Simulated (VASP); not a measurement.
# Li2O (Fm-3m) in VASP: a series of runs, part 2 of 2

VASP 6.6.1. Earlier steps stand in the parts before.

## Step 3: Single point, RPBE

The input, INCAR:

```
PREC = Accurate
ENCUT = 520
EDIFF = 1E-6
ISMEAR = 0
SIGMA = 0.02
LREAL = False
LASPH = True
NELM = 100
ALGO = Fast
ISIF = 2
LWAVE = False
LCHARG = False
GGA = RP
```

The input, KPOINTS:

```
regular mesh
0
Gamma
  10 10 10
```

The input, POSCAR:

```
Li2O
1.0
    0.0000000000      2.3268543819      2.3268543819
    2.3268543819      0.0000000000      2.3268543819
    2.3268543819      2.3268543819      0.0000000000
O Li
1 2
Direct
    0.0000000000      0.0000000000      0.0000000000
    0.2500000000      0.2500000000      0.2500000000
    0.7500000000      0.7500000000      0.7500000000
```

Potentials or basis: VASP PAW PBE potentials, release 54 (O, Li_sv).

Launch:

```
$ cat potpaw_PBE.54/O/POTCAR potpaw_PBE.54/Li_sv/POTCAR > POTCAR
$ mpirun -np 1 vasp_std > vasp.out
```

OUTCAR:

```text
PREC = Accurate
   ENCUT = 520
   EDIFF = 1E-6
   ISMEAR = 0
   LREAL = False
   LASPH = True
   NELM = 100
   ISIF = 2
   GGA = RP

 ion  position               nearest neighbor table
   1  0.000  0.000  0.000-   3 2.02   3 2.02   3 2.02   2 2.02   3 2.02   2 2.02   2 2.02   2 2.02

   2  0.250  0.250  0.250-   1 2.02   1 2.02   1 2.02   1 2.02   3 2.33   3 2.33   3 2.33   3 2.33
                             3 2.33   3 2.33
   3  0.750  0.750  0.750-   1 2.02   1 2.02   1 2.02   1 2.02   2 2.33   2 2.33   2 2.33   2 2.33
                             2 2.33   2 2.33

  LATTYP: Found a face centered cubic cell.
 ALAT       =     4.6537087638

  Lattice vectors:

 A1 = (   0.0000000000,   2.3268543819,   2.3268543819)
 A2 = (   2.3268543819,   0.0000000000,   2.3268543819)
 A3 = (   2.3268543819,   2.3268543819,   0.0000000000)

Analysis of symmetry for initial positions (statically):
=====================================================================
 Subroutine PRICEL returns:
 Original cell was already a primitive cell.

 Routine SETGRP: Setting up the symmetry group for a
 face centered cubic supercell.

 Subroutine GETGRP returns: Found 48 space group operations
 (whereof 48 operations were pure point group operations)
 out of a pool of 48 trial point group operations.

The static configuration has the point symmetry O_h .

Analysis of symmetry for dynamics (positions and initial velocities):
=====================================================================
 Subroutine PRICEL returns:
 Original cell was already a primitive cell.

 Routine SETGRP: Setting up the symmetry group for a
 face centered cubic supercell.

 Subroutine GETGRP returns: Found 48 space group operations
 (whereof 48 operations were pure point group operations)
 out of a pool of 48 trial point group operations.

The dynamic configuration has the point symmetry O_h .

 Subroutine INISYM returns: Found 48 space group operations
 (whereof 48 operations are pure point group operations),
 and found     1 'primitive' translations

[... 126 lines left out ...]
   LRPA    =     F    only Hartree local field effects (RPA)
 non-spin polarized calculation
 RMM-DIIS sequential band-by-band and
 Gauss-broadening in eV      SIGMA  =   0.02
  energy-cutoff  :      520.00
  volume of cell :       25.20
 maximum number of plane-waves:       700
   NGX = 13   NGY = 13   NGZ = 13

 number of electron      11.9999976 magnetization

 Free energy of the ion-electron system (eV)
  ---------------------------------------------------
  ext. energy  EPLUGINS =         0.00000000
  ---------------------------------------------------
  free energy    TOTEN  =       -13.65154193 eV

  energy without entropy =      -13.65154193  energy(sigma->0) =      -13.65154193

 E-fermi :   1.5681     XC(G=0):  -9.4290

 val. band max:        1.4046697227   @ k =   0.0000   0.0000   0.0000
 cond. band min:       6.4634600805   @ k =   0.5000   0.5000   0.0000
 fundamental gap:      5.0587903578
 Fermi energy:         1.5681450705

 k-point     1 :       0.0000    0.0000    0.0000
  band No.  band energies     occupation
      1     -41.9151      2.00000
      2     -41.6193      2.00000
      3     -14.1045      2.00000
      4       1.4047      2.00000
      5       1.4047      2.00000
      6       1.4047      2.00000
      7       6.6243      0.00000
      8      13.4594      0.00000
      9      13.4594      0.00000
     10      13.4595      0.00000
[... 287 lines left out ...]
 k-point    24 :       0.4000    0.3000    0.0000
  band No.  band energies     occupation
      1     -41.8191      2.00000
      2     -41.6911      2.00000
      3     -13.8892      2.00000
      4      -0.1935      2.00000
      5       0.3672      2.00000
      6       0.4041      2.00000
      7       7.3288      0.00000
      8      14.0312      0.00000
      9      14.4709      0.00000
     10      15.4654      0.00000

 [... further k-points ...]

------------------------ aborting loop because EDIFF is reached ----------------------------------------

  FORCE on cell =-STRESS in cart. coord.  units (eV):
  Direction    XX          YY          ZZ          XY          YZ          ZX
  --------------------------------------------------------------------------------------
  -------------------------------------------------------------------------------------
  Total        0.3082758      0.3082758      0.3082758     -0.0000000     -0.0000000      0.0000000
  in kB       19.6025456     19.6025456     19.6025456     -0.0000000     -0.0000000      0.0000000
  external PRESSURE =      19.6025456 kB  Pullay stress =       0.0000000 kB

 VOLUME and BASIS-vectors are now :
 -----------------------------------------------------------------------------
  energy-cutoff  :      520.00
  volume of cell :       25.20
      direct lattice vectors                 reciprocal lattice vectors
     0.000000000  2.326854382  2.326854382    -0.214882377  0.214882377  0.214882377
     2.326854382  0.000000000  2.326854382     0.214882377 -0.214882377  0.214882377
     2.326854382  2.326854382  0.000000000     0.214882377  0.214882377 -0.214882377

 POSITION                                       TOTAL-FORCE (eV/Angst)
 -----------------------------------------------------------------------------------
      0.00000      0.00000      0.00000         0.000000     -0.000000      0.000000
      1.16343      1.16343      1.16343        -0.000000     -0.000000     -0.000000
      3.49028      3.49028      3.49028         0.000000      0.000000      0.000000
 -----------------------------------------------------------------------------------
    total drift:                               -0.000000      0.000000      0.000000

  FREE ENERGIE OF THE ION-ELECTRON SYSTEM (eV)
  ---------------------------------------------------
  free  energy   TOTEN  =       -13.6515419335 eV

  energy  without entropy=      -13.6515419335  energy(sigma->0) =      -13.65154193
```

OSZICAR:

```text
N       E                     dE             d eps       ncg     rms          rms(c)
DAV:   1     0.449975907201E+02    0.44998E+02   -0.64303E+03   940   0.131E+03
DAV:   2    -0.993588606091E+01   -0.54933E+02   -0.52126E+02  1112   0.241E+02
DAV:   3    -0.153923895390E+02   -0.54565E+01   -0.54362E+01  1676   0.631E+01
[... 11 lines left out ...]
RMM:  15    -0.136515290832E+02   -0.17829E-04   -0.15985E-04  1444   0.834E-02    0.566E-03
RMM:  16    -0.136515363666E+02   -0.72834E-05   -0.66590E-05  1397   0.545E-02    0.231E-03
RMM:  17    -0.136515400260E+02   -0.36594E-05   -0.27499E-05  1318   0.362E-02    0.149E-03
RMM:  18    -0.136515412182E+02   -0.11921E-05   -0.12441E-05  1212   0.240E-02    0.120E-04
RMM:  19    -0.136515419335E+02   -0.71537E-06   -0.48675E-06  1067   0.171E-02
   1 F= -.13651542E+02 E0= -.13651542E+02  d E =-.326301E-33
```

Run time: 10 s. Hardware: 1 thread of Intel Xeon Platinum 8488C (Sapphire Rapids), shared host; peak memory 0.13 GiB.

What came out:

```yaml
Free_energy: -13.6515 eV
Band_gap_on_the_k_mesh: 5.06 eV, indirect (least direct gap 5.22 eV)
```

Caveat: the cutoff is under 1.25 times the usual one of these potentials, so pressure, stress and relaxed cells hold a basis-set (Pulay) error; the PAW data sets were made with another functional, which shifts forces and pressure a little.

## Step 4: Single point, RPBE

The input, run.py:

```python
from ase.calculators.vasp import Vasp
from ase.dft.bandgap import bandgap
from ase.io import read

atoms = read('Li2O.cif')
calc = Vasp(
    directory='calc',
    xc='rpbe',
    pp='PBE',
    setups='recommended',
    pp_version='54',
    prec='Accurate',
    encut=520,
    ediff=1e-07,
    ismear=0,
    sigma=0.02,
    lreal=False,
    lasph=True,
    nelm=60,
    algo='Normal',
    isif=2,
    lwave=False,
    lcharg=False,
    kpts=[10, 10, 10],
    gamma=True,
    nbands=13,
)
atoms.calc = calc

print('energy (eV):', atoms.get_potential_energy())
print('free energy (eV):', atoms.get_potential_energy(force_consistent=True))
print('forces (eV/A):')
print(atoms.get_forces())
print('stress (eV/A^3, Voigt):', atoms.get_stress())
print('Fermi level (eV):', calc.get_fermi_level())
gap, top, bottom = bandgap(calc)
print('band gap (eV):', gap, 'from (spin, k, band)', top, 'to', bottom)
```

The input, Li2O.cif:

```cif
data_Li2O
_cell_length_a 3.29066902
_cell_length_b 3.29066902
_cell_length_c 3.29066902
_cell_angle_alpha 60.00000000
_cell_angle_beta 60.00000000
_cell_angle_gamma 60.00000000
_space_group_name_H-M_alt 'P1'
_space_group_name_Hall 'P 1'
_space_group_IT_number 1
loop_
_space_group_symop_operation_xyz
'x,y,z'
loop_
_atom_site_label
_atom_site_type_symbol
_atom_site_symmetry_multiplicity
_atom_site_Wyckoff_symbol
_atom_site_fract_x
_atom_site_fract_y
_atom_site_fract_z
_atom_site_occupancy
O1 O 1 a 0.0000000000 0.0000000000 0.0000000000 1
Li1 Li 1 a 0.2500000000 0.2500000000 0.2500000000 1
Li2 Li 1 a 0.7500000000 0.7500000000 0.7500000000 1
```

Launch:

```
$ python run.py
```

It took 14 s on 1 thread of Intel Xeon Platinum 8488C (Sapphire Rapids), shared host; peak memory 0.13 GiB.

Results (log left out):

```
Free energy            : -13.6515 eV
Band gap on the k mesh : 5.06 eV, indirect (least direct gap 5.22 eV)
```

Levels at points of the mesh, in eV from the valence-band top:
| k point | band 2 | band 3 | band 4 | band 5 | band 6 | band 7 | band 8 | band 9 | band 10 | band 11 |
| --- | --- | --- | --- | --- | --- | --- | --- | --- | --- | --- |
| (0.00, 0.00, 0.00) | -43.02 | -15.51 | 0.00 | 0.00 | 0.00 | 5.22 | 12.05 | 12.05 | 12.05 | 18.99 |
| (0.50, 0.00, 0.00) | -43.16 | -15.29 | -2.68 | -0.43 | -0.43 | 9.18 | 9.76 | 12.13 | 12.13 | 17.88 |
| (0.50, 0.50, 0.00) | -43.11 | -15.24 | -1.56 | -1.32 | -1.32 | 5.06 | 13.55 | 13.55 | 14.61 | 15.66 |

Caveat: the cutoff is under 1.25 times the usual one of these potentials, so pressure, stress and relaxed cells hold a basis-set (Pulay) error; the PAW data sets were made with another functional, which shifts forces and pressure a little.

## Step 5: Single point, B3LYP+TS (volume scaled by 0.8)

The input, POSCAR:

```
Li2O
1.0
    0.0000000000      2.1600602633      2.1600602633
    2.1600602633      0.0000000000      2.1600602633
    2.1600602633      2.1600602633      0.0000000000
O Li
1 2
Direct
    0.0000000000      0.0000000000      0.0000000000
    0.2500000000      0.2500000000      0.2500000000
    0.7500000000      0.7500000000      0.7500000000
```

The input, INCAR.step1:

```
SYSTEM = Li2O
PREC     = Accurate       ! precision mode
ENCUT    = 520            ! plane-wave cutoff, eV
EDIFF    = 1E-5           ! SCF threshold, eV
ISMEAR   = 0              ! smearing method
SIGMA    = 0.1            ! smearing width, eV
LREAL    = .FALSE.        ! projectors in reciprocal space
LASPH    = .TRUE.         ! aspherical terms in the spheres
NELM     = 80             ! most SCF steps
ALGO     = Normal         ! electronic algorithm
ISIF     = 2              ! what is computed and relaxed
LWAVE    = .TRUE.         ! write WAVECAR
LCHARG   = .FALSE.        ! write CHGCAR
NBANDS   = 13             ! bands
GGA      = PE             ! functional
```

The input, INCAR.step2:

```
SYSTEM = Li2O
PREC     = Accurate       ! precision mode
ENCUT    = 520            ! plane-wave cutoff, eV
EDIFF    = 1E-7           ! SCF threshold, eV
ISMEAR   = 0              ! smearing method
SIGMA    = 0.1            ! smearing width, eV
LREAL    = .FALSE.        ! projectors in reciprocal space
LASPH    = .TRUE.         ! aspherical terms in the spheres
NELM     = 80             ! most SCF steps
ALGO     = Normal         ! electronic algorithm
ISIF     = 2              ! what is computed and relaxed
LWAVE    = .FALSE.        ! write WAVECAR
LCHARG   = .FALSE.        ! write CHGCAR
GGA      = B3             ! functional
LHFCALC  = .TRUE.         ! exact exchange
AEXX     = 0.2            ! exact-exchange fraction
AGGAX    = 0.72         
AGGAC    = 0.81         
ALDAC    = 0.19         
PRECFOCK = Fast         
IVDW     = 2              ! dispersion correction
NBANDS   = 13             ! bands
ISTART   = 1
```

The input, KPOINTS:

```
Automatic mesh
0
G
  5 5 5
  0 0 0
```

Potentials or basis: VASP PAW PBE potentials, release 64 (O, Li_sv).

Launch:

```
$ cat potpaw_PBE.64/O/POTCAR potpaw_PBE.64/Li_sv/POTCAR > POTCAR
$ cp INCAR.step1 INCAR
$ mpirun -np 1 vasp_std > vasp.out
$ cp INCAR.step2 INCAR
$ mpirun -np 1 vasp_std > vasp.out
```

Run time: 2.3 min. Hardware: 1 thread of Intel Xeon Platinum 8488C (Sapphire Rapids), shared host; peak memory 0.13 GiB.

It converged, with:

```
Free energy                : -22.9792 eV
Band gap on the k mesh     : 8.05 eV, indirect (least direct gap 9.31 eV)
Hirshfeld charges          : O -0.39; Li +0.20 e
Dispersion energy per atom : -2.118 eV
```

Levels at points of the mesh, in eV from the valence-band top:
```tsv
k point	band 4	band 5	band 6	band 7	band 8	band 9
(0.00, 0.00, 0.00)	0.00	0.00	0.00	9.31	15.32	15.32
```

Caveat: the k mesh is coarse (spacing up to 0.50 Å⁻¹), so the values aren't converged, least of all with exact exchange; the cutoff is under 1.25 times the usual one of these potentials, so pressure, stress and relaxed cells hold a basis-set (Pulay) error; the PAW data sets were made with another functional, which shifts forces and pressure a little; an odd mesh through Γ misses points on the zone boundary, where band edges often lie.

## Step 6: The runs side by side

```tsv
task	level	potentials or basis	cell	k mesh	cutoff (eV)	smearing	ladder	grid for exact exchange (PRECFOCK)	screening parameter	exchange at q = 0	mesh quality	gap on the mesh (eV)
relaxation of cell and atoms	HSE06	VASP PAW PBE potentials, release 64 (O, Li_sv)	relaxed	6 × 6 × 6	600	gaussian 0.02 eV	gaps	Fast	0.2 1/A	-	not flagged	6.69
single point	RPBE	VASP PAW PBE potentials, release 54 (O, Li_sv)	as given	10 × 10 × 10	520	gaussian 0.02 eV	-	-	-	-	not flagged	5.06
single point	B3LYP+TS	VASP PAW PBE potentials, release 64 (O, Li_sv)	volume scaled by 0.8	5 × 5 × 5	520	gaussian 0.1 eV	-	Fast	-	default	coarse	8.05
```

Alike in all rows: no spin polarisation.

Caveats: some runs use coarse meshes; the cutoff is under 1.25 times the usual one of these potentials, so pressure, stress and relaxed cells hold a basis-set (Pulay) error; the PAW data sets were made with another functional, which shifts forces and pressure a little; an odd mesh through Γ misses points on the zone boundary, where band edges often lie (some runs).

Absolute energies hang on the potentials; compare differences alone.
